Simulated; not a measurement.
# Defect calculation, host ZnS

Level of theory: DFT PBE, scalar-relativistic, plane waves, PAW. Settings: 420 eV cutoff, 2×2×2 k-mesh, shifted by half a step, Gaussian smearing of 0.01 eV, collinear spin.

Host crystal, relaxed:

```yaml
crystal:
  lattice:
    - [3.84407, 0.00000, 0.00000]
    - [-1.92203, 3.32906, 0.00000]
    - [0.00000, 0.00000, 6.30464]
  atoms:
    - { symbol: Zn, position: [0.33333, 0.66667, 0.00027] }
    - { symbol: Zn, position: [0.66667, 0.33333, 0.50027] }
    - { symbol: S, position: [0.33333, 0.66667, 0.37473] }
    - { symbol: S, position: [0.66667, 0.33333, 0.87473] }
```

Supercell of 36 atoms, rows in host cell vectors: -2 -1 1; 1 -1 1; 1 2 1. Atoms relax at the host's cell from a start displaced at random by 0.05 Å near the defect, so other minima may exist. The cell is small, so energies carry finite-size errors of tenths of an eV. The host's Kohn–Sham gap is 2.08 eV. Atoms are taken from and returned to the elements' standard states. Charged cells are corrected for image charges with the computed static dielectric tensor (mean 9.2) and aligned with the host's potential at far atoms (alignment terms reach 0.07 eV). No band-filling term is added, and the Fermi level counts from the host's valence band top.

The defect is a foreign atom on a Zn site at (0.333, 0.667, 0.000) of the host cell.

```json
{"charge": "+1", "E_f at the valence band top (eV)": "1.58", "over the neutral state (eV)": "0.08", "moment (μB)": "3.00", "largest move (Å)": "0.09", "atoms near the site": "3 S at 2.27 Å, 1 S at 2.28 Å"}
{"charge": "0", "E_f at the valence band top (eV)": "1.50", "over the neutral state (eV)": "0.00", "moment (μB)": "3.00", "largest move (Å)": "0.06", "atoms near the site": "3 S at 2.30 Å, 1 S at 2.31 Å"}
{"charge": "-1", "E_f at the valence band top (eV)": "3.49", "over the neutral state (eV)": "1.99", "moment (μB)": "2.00", "largest move (Å)": "0.16", "atoms near the site": "1 S at 2.27 Å, 2 S at 2.31 Å, 1 S at 2.32 Å"}
```

Among the charges computed the stable one is 0 at the valence band top, changing to -1 at 1.99 eV. In charge +1 the extra carrier would gain by moving to a band edge of the host, so it isn't bound in the gap. In charge +1 the cell has partly filled bands: a level of the defect may be part filled, the carrier may sit in the host's bands, or levels may cross between the k points, so transitions that involve it are doubtful.

Task: Which element is it? Judge by the nearest distance in charge 0 and covalent radii.
A. I
B. Cs
C. Co
D. Re
E. Os

Result: C. The nearest neighbour is S at 2.30 Å, and the summed covalent radii with S are 2.31 Å for Co, 3.49 Å for Cs, 2.44 Å for I, 2.49 Å for Os, 2.56 Å for Re, so Co fits best. Bonds can miss such sums by a tenth of an ångström or more.

Cost: 7 of the runs behind this (inputs of 2 to 36 atoms) took 5.3 s to 2.4 min of wall time each (median 45 s), on 1 to 10 threads of various AMD EPYC and Intel Xeon processors (where recorded). Of these: PBE single point, 5.3 s on 4 threads; PBE relaxation (3 runs), 82 s to 2.4 min each on 4 threads. Launch command of the longest: `dft run input.yaml --threads 4 --pin off --max-ram 10240MiB --backend cpu --events-out ev --progress --plain --runs-dir out`. The times give a sense of scale, and aren't a controlled comparison. Some machines were shared, so the times are rough. The program was a development build.
